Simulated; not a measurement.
# A vibration from a frozen displacement in TaRu

Computed with DFT r2SCAN, scalar-relativistic, plane waves, PAW. Cutoff 500 eV, Γ-centred 16×16×14 k-points, Gaussian smearing of 0.15 eV. Spin–orbit coupling is left out, which matters for the heavy elements here. No spin polarisation. Energies are free energies at this smearing, counted from the undisturbed cell; pressure is positive in compression.

The starting cell (as given, not relaxed at this level; it stands at -1.3 GPa, and it needn't be the usual structure):

```
Ta Ru
1.0
     3.05300    0.00000    0.00000
     0.00000    3.05300    0.00000
     0.00000    0.00000    3.38900
Ta Ru
1 1
Cartesian
  1.5265 1.5265 1.6945
  0.0000 0.0000 0.0000
```

Every Ru atom is moved by x along the Cartesian unit vector (0.707, -0.707, 0.000); the cell and all other atoms stay fixed. The cell's volume is 31.59 Å³; the moved atoms weigh 101.070 u together and the others 180.948 u. Some rows repeat others by symmetry and weren't run.

| x (Å) | ΔE (meV/cell) | total force on the moved atoms along the move (eV/Å) | pressure (GPa) |
| --- | --- | --- | --- |
| -0.5000 | 745.36 | 3.1958 | 18.4458 |
| -0.4375 | 565.57 | 2.6005 | 13.7375 |
| -0.3750 | 415.21 | 2.2414 | 9.6754 |
| -0.3125 | 285.53 | 1.8979 | 6.2534 |
| -0.2500 | 179.29 | 1.4972 | 3.4964 |
| -0.1875 | 98.71 | 1.0833 | 1.4018 |
| -0.1250 | 43.17 | 0.6999 | -0.0749 |
| -0.0625 | 10.68 | 0.3431 | -0.9583 |
| 0.0000 | 0.00 | 0.0000 | -1.2527 |
| 0.0625 | 10.68 | -0.3431 | -0.9583 |
| 0.1250 | 43.17 | -0.6999 | -0.0749 |
| 0.1875 | 98.71 | -1.0833 | 1.4018 |
| 0.2500 | 179.29 | -1.4972 | 3.4964 |
| 0.3125 | 285.53 | -1.8979 | 6.2534 |
| 0.3750 | 415.21 | -2.2414 | 9.6754 |
| 0.4375 | 565.57 | -2.6005 | 13.7375 |
| 0.5000 | 745.36 | -3.1958 | 18.4458 |

**Question.** What frequency belongs to this motion?

**Answer.** The force constant is k = −dF/dx = 5.489 eV/Å², from the parabola through x = -0.0625, 0 and 0.0625. In every cell the moved atoms swing against the rest, so the mass is μ = m₁m₂/(m₁ + m₂) = 64.848 u, and ν̃ = 521.5 cm⁻¹ × √(|k|/μ) = 152 cm⁻¹, at this cell's pressure of -1.3 GPa. To first order in x, and within 1 %, the force on every atom lies along the move and, within each of the two groups, in proportion to the atom's mass, so this is itself a mode at the zone centre of this cell.

**Question.** How far does the harmonic law reach?

**Answer.** At x = -0.500 Å, kx²/2 = 686.18 meV against the computed 745.36 meV (+8.6 %): the well stiffens in this direction at large amplitude.

**Question.** The pressure changes with x². What does that say about the frequency under compression?

**Answer.** With E = k(V)x²/2, k ∝ V^(−2γ) and x scaling with the cell as V^(1/3), P − P0 = −∂E/∂V = (2γ − 2/3) ΔE/V. At x = 0.1250 Å, V(P − P0) = 31.59 × 1.17782 / 160.2 eV = 232.22 meV and ΔE = 43.17 meV, so γ = 1/3 + V(P − P0)/(2ΔE) = 3.02. This is the Grüneisen parameter of the motion under uniform scaling of the cell: shrinking the cell evenly by 1 % in volume raises the frequency by about 3.02 %.

In a metal these slopes depend on the k mesh and the smearing.

Timing: 8 of the runs behind this (r2SCAN single point; inputs of 2 atoms) took 41 to 57 s of wall time each (median 45 s), on one thread of Intel Xeon Platinum 8488C (Sapphire Rapids). Launch command: `dft run input.yaml --threads 1 --pin off --max-ram 2560MiB --backend cpu --events-out ev --progress --plain --runs-dir out`. The hosts were shared with other jobs. The program was a development build.
